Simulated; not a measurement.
LaTe:

```
CELL_PARAMETERS angstrom
0.00000 3.21800 3.21800
3.21800 0.00000 3.21800
3.21800 3.21800 0.00000
ATOMIC_POSITIONS crystal
La 0.00000 0.00000 0.00000
Te 0.50000 0.50000 0.50000
```

A run of the program on this cell left the log below. Logs are shortened: lines on timing, memory, paths and dates and some standing lists are left out, and cuts for length are marked.

```text
Warning: RAYON_NUM_THREADS=2 ignored (pool sized by the plan → 2); use --threads N
The last accepted step is kept in <dir> (removed where the run ends without a failure and the disk answers)
LAPW: plane waves up to 6.783 Å⁻¹, error target 1.0e-3 eV per atom; small_component_spin mean_spin; Te in spheres of 1.589 Å, 24 of its electrons in bands, Dirac shells []; La in spheres of 1.533 Å, 29 of its electrons in bands, Dirac shells [] (how accurate: hamiltonian.pseudopotentials.lapw.basis_error, Limitations)
Engine: dft, aarch64-unknown-linux-gnu
Pseudopotentials: kind: all_electron
Pseudopotential: La, LAPW, valence charge 29, lapw/all_electron/scalar/gaussian/La, Koelling and Harmon's equation, gaussian nucleus
Pseudopotential: Te, LAPW, valence charge 24, lapw/all_electron/scalar/gaussian/Te, Koelling and Harmon's equation, gaussian nucleus
Functional definition: PBE
  parameter kappa = 0.804
  parameter beta = 0.06672455060314922
  exchange = pbe_x(kappa = kappa, mu = beta*pi^2/3)
  correlation = pbe_c(beta = beta)
Crystal: 2 atoms, lattice volume = 66.648 Å³
Basis set: ecut = 175.2889002855916 eV, 339 PW (Γ), exchange–correlation at level 2
Bands: 32, of which v1, the nominal top of the filled ones, is band 27 counted from 1 (26 counted from 0)
Symmetry: 48 space group operations
Space group: Fm-3m (ITA 225), of the structure as read, at distance tolerance 4.1e-5 Å
k-points: 20 of 343
Non-local potential: La, projectors of the file, none
Non-local potential: Te, projectors of the file, none
Initial density: superposition of atomic densities (chi_scale 0.1, normalization cell, long waves kept (reshape's long-wave potential 0.00 eV rms))
Initial wavefunctions: plane waves of lowest kinetic energy (no species holds an atomic orbital)
Functional: x = pbe(κ = 0.804, μ = 0.2195149727645171), c = pbe(β = 0.06672455060314922)
iter 1 solved again at ethr=1.71e-4 eV; its pass at ethr=1.00e-1 eV (dr2=9.04e-2 eV) is discarded
SCF iter   1: F=—  HF=-415995.766649 eV  |F-HF|=—  |Δ(HF+E_count)|=         —  Δρ=8.71e-3  dr2=9.06e-2  ethr=1.71e-4  ⟨swp⟩=3.0  Hψ=4214  notcnv=0
preconditioner: auto → Kerker (q_TF=auto, 2.626 Å⁻¹)  [metal: Δε(μ)=0.011 eV  Ē_g=5.999 eV  σ=0.050 eV  W_gap=0.06  n_scr=14 (ndim 8)  ℏωp=13.6 eV  f_vac=0.000  D(μ)=1.94/eV (n_scr^D=14)]
[... 41 lines left out ...]
preconditioner: auto → LDOS  [metal: Δε(μ)=0.064 eV  Ē_g=6.185 eV  σ=0.050 eV  W_gap=0.31  n_scr=14 (ndim 8)  ℏωp=13.5 eV  f_vac=0.015  D(μ)=1.72/eV (n_scr^D=14)  β→1.0]
SCF iter   2: F=-415995.748686 eV  HF=-415995.748686 eV  |F-HF|=9.37e-9  |Δ(HF+E_count)|=   4.70e-7  Δρ=2.25e-6  dr2=7.24e-9  ethr=3.83e-11  ⟨swp⟩=3.0  Hψ=2097  notcnv=0
SCF 4 converged in 2 iterations: F = -415995.748686 eV  dr2 = 7.24e-9
relax step   4: F+E_penalty+E_count = -415995.74868575 eV  Δ(F+E_penalty+E_count) = +2.199e-7 eV  max|allowed force component| = 4.207e-30 eV/Å  Δτ_max = 0.0000 Å  P = -0.042 GPa  Ω = 68.378 Å³  stress off target by 4.21e-2 GPa  SCF on the basis re-selected at this cell (its energy is not comparable with the rows above)  (2 SCF iters)
basis re-selected at this cell: Δ(F+E_penalty+E_count) = +2.199e-7 eV, ΔP = -0.000 GPa vs the last step (what re-selecting the basis moved, after the strain that the cell walked since its last selection, with what the two solves' SCF thresholds leave and, on support functions, any second-order correction that the steps lacked; it is no measure of the basis error at this ecutwfc). This SCF's stress stands 4.21e-2 GPa from its target on what of the cell is left free (relax.cell.stress_tol is 5.00e-2 GPa) and its largest allowed force component is 4.21e-30 eV/Å (relax.f_tol is 1.00e-2 eV/Å): within both
SCF converged after 2 iterations
Free energy (F): -415995.748686 eV
Harris-Foulkes:  -415995.748686 eV  (|F-HF|=9.37e-9)
Internal energy: -415995.734303 eV  (E = F + TS)
E sigma→0 (E₀):  -415995.741494 eV
Entropy (-TS):   -0.014383 eV (-7.191 meV/atom)
Fermi energy:    13.917468 eV
--- Per-component energies (eV) ---
  E_band       = -3498.470062
  E_kinetic    = 442085.424847
  E_xc         = -10343.271925
  E_electrostatic = -847737.887225  (all electrons and nuclei)
  E_smearing   = -0.014383  (= −TS)
  E_closure    = 0.000000  (closes the sum)
  E_atoms      = -415984.592208  (free atoms, spherical and without spin; not in F)
  Σ components = -415995.748686   (vs F -415995.748686, Δ=0.00e0)
  Basis errors (estimates in eV, not in F): energy 4.0e-4 per atom: plane waves 3.9e-4 (2.1e-4 summed), levels above the bands 3.3e-12, relativity 3.6e-8, radial functions 1.3e-5, core shells 3.6e-11; eigenvalues (radial functions only) 4.7e-7; not estimated: angular momenta, meshes, grids; target (lapw.basis_error) 1.0e-3; muffin-tin radii Te 1.603 Å, La 1.546 Å
--- Forces (eV/Å), atoms counted from 1 ---
  atom   1  La     0.00000000    -0.00000000    -0.00000000
  atom   2  Te    -0.00000000    -0.00000000    -0.00000000
  max |Σ_I F_I| component: 1.91e-30 eV/Å
--- Stress (GPa, compression-positive) ---
       -0.042108      -0.000000      -0.000000
       -0.000000      -0.042108      -0.000000
       -0.000000      -0.000000      -0.042108
  P = ⅓ Tr σ = -0.0421 GPa (-0.421 kbar)
--- Relaxed structure (3 steps of the walk, 3 accepted, 1 SCFs on fresh bases) ---
  F+E_penalty+E_count = -415995.74868575 eV   max|allowed force component| = 4.207e-30 eV/Å   (the final SCF, on the basis selected at the relaxed cell)
  cell:  # Å, volume = 68.3778 Å³
    - [5.095372032895593e-35, 3.2455995934254522, 3.2455995934254522]
    - [3.2455995934254522, 1.554088470033155e-33, 3.2455995934254522]
    - [3.2455995934254522, 3.2455995934254522, 1.1464587074015078e-33]
  atoms:
    - { symbol: La, position: [-9.974777006351283e-36, 1.8702706886906363e-36, 1.3091894820834447e-35] }
    - { symbol: Te, position: [0.5000000000000001, 0.5000000000000001, 0.5000000000000001] }
```

Question: What input gives this log?

Answer: Relaxation of cell and atoms with PBE, no spin polarisation. The files as run (others can give the same):

input.yaml
```yaml
crystal:
  lattice:
    - [0.0, 3.218, 3.218]
    - [3.218, 0.0, 3.218]
    - [3.218, 3.218, 0.0]
  atoms:
    - { symbol: La, position: [0.0, 0.0, 0.0] }
    - { symbol: Te, position: [0.5, 0.5, 0.5] }
kpoints:
  mp_grid: { grid: [7, 7, 7] }
scf:
  occupations: { method: fermi_dirac, width: 0.05 }
hamiltonian:
  xc: pbe
  pseudopotentials: { kind: all_electron, lapw: { basis_error: 0.001 } }
output:
  forces: true
  stress: true
relax:
  f_tol: 0.01
  max_steps: 60
  cell: {}
```

Potentials or basis: all-electron LAPW, scalar-relativistic.
Launch:
```bash
$ dft run input.yaml --threads 2 --pin off --max-ram 6144MiB --backend cpu --events-out ev --progress --plain --runs-dir out
```

A run of the PBE cell relaxation behind this (2 atoms in its input) took 9.9 s of wall time on 2 threads of Arm Neoverse V2, with a peak memory of 0.31 GiB. The host was shared with other jobs. The program was a development build.
